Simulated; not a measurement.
# Relaxation of BaSr₁₅O₁₆

These are results of DFT PBE, scalar-relativistic, plane waves, PAW, not measurements. Run with 420 eV cutoff, 2×2×2 k-mesh, shifted by half a step, Gaussian smearing of 0.01 eV, collinear spin.

What was changed: Ba on a Sr site (Wyckoff letter b), charge +1, atoms relaxed at the host's cell.

Spin-orbit coupling is left out, which matters for the bands and energies of heavy elements.

In a supercell of 32 atoms the defect feels its periodic images, and the cell reads as a metal on the mesh, so a level in the gap can't be told from a carrier in the bands.

Command:

```bash
dft run input.yaml --threads 4 --pin off --max-ram 6144MiB --backend cpu --events-out ev --progress --plain --runs-dir out
```

Input:

```yaml
crystal:
  lattice:
    - [5.194904041, -5.194904041, -5.194904041]
    - [-5.194904041, 5.194904041, -5.194904041]
    - [5.194904041, 5.194904041, 5.194904041]
  atoms:
    - { symbol: Ba, position: [0.75, 0.25, 0.5], spin: 0.143 }
    - { symbol: Sr, position: [0.75, -0.0013649499, 0.7513649499] }
    - { symbol: Sr, position: [0.4986350501, 0.5013649499, 0.5] }
    - { symbol: Sr, position: [0.75, 0.75, 0.0] }
    - { symbol: Sr, position: [0.4986350501, 0.25, 0.7513649499] }
    - { symbol: Sr, position: [0.75, 0.5013649499, 0.2486350501] }
    - { symbol: Sr, position: [0.4986350501, -0.0013649499, -0.0027298998] }
    - { symbol: Sr, position: [0.25, 0.75, 0.5] }
    - { symbol: Sr, position: [0.2527298998, 0.5013649499, 0.7513649499] }
    - { symbol: Sr, position: [0.4986350501, 0.7472701002, 0.2486350501] }
    - { symbol: Sr, position: [0.0013649499, -0.0013649499, 0.5] }
    - { symbol: Sr, position: [0.25, 0.25, 0.0] }
    - { symbol: Sr, position: [0.2472701002, -0.0013649499, 0.2486350501] }
    - { symbol: Sr, position: [0.0013649499, 0.7527298998, 0.7513649499] }
    - { symbol: Sr, position: [0.0013649499, 0.5013649499, 0.0027298998] }
    - { symbol: Sr, position: [0.0013649499, 0.25, 0.2486350501] }
    - { symbol: O, position: [0.00718384, 0.25, 0.75718384], spin: 0.143 }
    - { symbol: O, position: [0.0, 0.0, 0.0] }
    - { symbol: O, position: [0.75, 0.50718384, 0.75718384], spin: 0.143 }
    - { symbol: O, position: [0.0, 0.75, 0.25] }
    - { symbol: O, position: [0.75, 0.25, 0.0] }
    - { symbol: O, position: [0.00718384, 0.50718384, 0.5], spin: 0.143 }
    - { symbol: O, position: [0.75, -0.00718384, 0.24281616], spin: 0.143 }
    - { symbol: O, position: [0.5, 0.75, 0.75] }
    - { symbol: O, position: [0.5, 0.5, 0.0] }
    - { symbol: O, position: [0.75, 0.75, 0.5] }
    - { symbol: O, position: [0.25, 0.0, 0.75] }
    - { symbol: O, position: [0.49281616, 0.25, 0.24281616], spin: 0.143 }
    - { symbol: O, position: [0.49281616, -0.00718384, 0.5], spin: 0.143 }
    - { symbol: O, position: [0.25, 0.75, 0.0] }
    - { symbol: O, position: [0.25, 0.5, 0.25] }
    - { symbol: O, position: [0.25, 0.25, 0.5] }
  host:
    lattice:
      - [0.0, 2.5974520205, 2.5974520205]
      - [2.5974520205, 0.0, 2.5974520205]
      - [2.5974520205, 2.5974520205, 0.0]
    atoms:
      - { symbol: Sr, position: [0.5, 0.5, 0.5] }
      - { symbol: O, position: [0.0, 0.0, 0.0] }
total_charge: 1
basis:
  ecutwfc: 420
  xc_grid: 2
kpoints:
  mp_grid: { grid: [2, 2, 2], shift: [0.5, 0.5, 0.5] }
hamiltonian:
  xc: pbe
scf:
  occupations: { method: gaussian, width: 0.01 }
output:
  forces: true
  stress: false
  eigenvalues: true
  populations: true
  charged_corrections:
    defect_position: [0.75, 0.25, 0.5]
    epsilon: [[20.9683, 0.0, 0.0], [0.0, 20.9683, 0.0], [0.0, 0.0, 20.9683]]
  write_density: true
  write_potential: true
  elf: true
  volumetric_format: npy
magnetization:
  spin_polarized: true
relax:
  adjacent_minimum: "off"
  f_tol: 0.025
  max_steps: 45
```

F is the free energy.

At step 2 the energy rises: a step can overshoot before the optimiser corrects it.

Steps:

```tsv
step	F − F(1) (eV)	largest force component (eV/Å)
1	0.0000	0.150
2	0.0990	0.358
3	-0.0260	0.026
4	-0.0266	0.001
```

Relaxed structure:

```
CELL_PARAMETERS angstrom
5.19490 -5.19490 -5.19490
-5.19490 5.19490 -5.19490
5.19490 5.19490 5.19490
ATOMIC_POSITIONS crystal
Ba 0.75000 0.25000 0.50000
Sr 0.75000 0.99741 0.75259
Sr 0.49741 0.50259 0.50000
Sr 0.75000 0.75000 0.00000
Sr 0.49741 0.25000 0.75259
Sr 0.75000 0.50259 0.24741
Sr 0.49741 0.99741 0.99482
Sr 0.25000 0.75000 0.50000
Sr 0.25518 0.50259 0.75259
Sr 0.49741 0.74482 0.24741
Sr 0.00259 0.99741 0.50000
Sr 0.25000 0.25000 0.00000
Sr 0.24482 0.99741 0.24741
Sr 0.00259 0.75518 0.75259
Sr 0.00259 0.50259 0.00518
Sr 0.00259 0.25000 0.24741
O 0.00583 0.25000 0.75583
O 0.00000 0.00000 0.00000
O 0.75000 0.50583 0.75583
O 0.00000 0.75000 0.25000
O 0.75000 0.25000 0.00000
O 0.00583 0.50583 0.50000
O 0.75000 0.99417 0.24417
O 0.50000 0.75000 0.75000
O 0.50000 0.50000 0.00000
O 0.75000 0.75000 0.50000
O 0.25000 0.00000 0.75000
O 0.49417 0.25000 0.24417
O 0.49417 0.99417 0.50000
O 0.25000 0.75000 0.00000
O 0.25000 0.50000 0.25000
O 0.25000 0.25000 0.50000
```

The run converged. It took 110 s on 4 threads of Arm Neoverse N1, with other jobs on the host, peak memory 1.9 GiB.

The relaxation kept the symmetry at the defect while a level is partly filled, so a distortion that splits the level (Jahn–Teller) was held off and may lie lower. The cell is also small for a charged defect.